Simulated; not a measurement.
A 4-atom cell of LiC (Immm) from a materials database, relaxed with r2SCAN: it is orthorhombic, Immm (No. 71); conventional cell a = 3.611 Å, b = 4.822 Å, c = 5.358 Å, 11.66 Å³ an atom. Around Li lie 6 C at 2.20–2.37 Å; around C lie 1 C at 1.25 Å and 6 Li at 2.20–2.37 Å. One-shot G0W0@r2SCAN on a 6×6×6 mesh (contour deformation, no spin-orbit coupling), from an r2SCAN gap of 3.791 eV over the mesh points (the G0W0 gap is indirect on the mesh); the number N of bands summed and the screening cutoff rise together. Calculated for a static, non-magnetic cell.

| N | cutoff (eV) | 1000/N | G0W0 gap (eV) |
| --- | --- | --- | --- |
| 146 | 120 | 6.849 | 5.748 |
| 352 | 220 | 2.841 | 5.857 |

Lay a straight line in 1000/N through these rows.
The slope is -0.0272 eV per unit of 1000/N and the intercept 5.934 eV.

Predict the gap at N = 641 (300 eV).
5.934 + (-0.0272) × 1.560 = 5.892 eV; the run gives 5.900 eV, +0.008 eV from the line.

With that run's result added, what limit do the last two rows suggest?
Their slope is (5.900 − 5.857)/(1.560 − 2.841) = -0.0336, which meets 1/N = 0 at 5.95 eV, against 5.934 eV from the first line. The slope steepens, so 1/N isn't yet asymptotic and the true limit probably lies higher still; the k mesh isn't extrapolated.

Cost: 3 timed runs behind this (inputs of 4 atoms) needed 33 to 96 s of wall time each, on one NVIDIA H100 GPU, with 2 threads of AMD EPYC 7R13 (Zen 3). The hosts were shared, and the program was a development build.
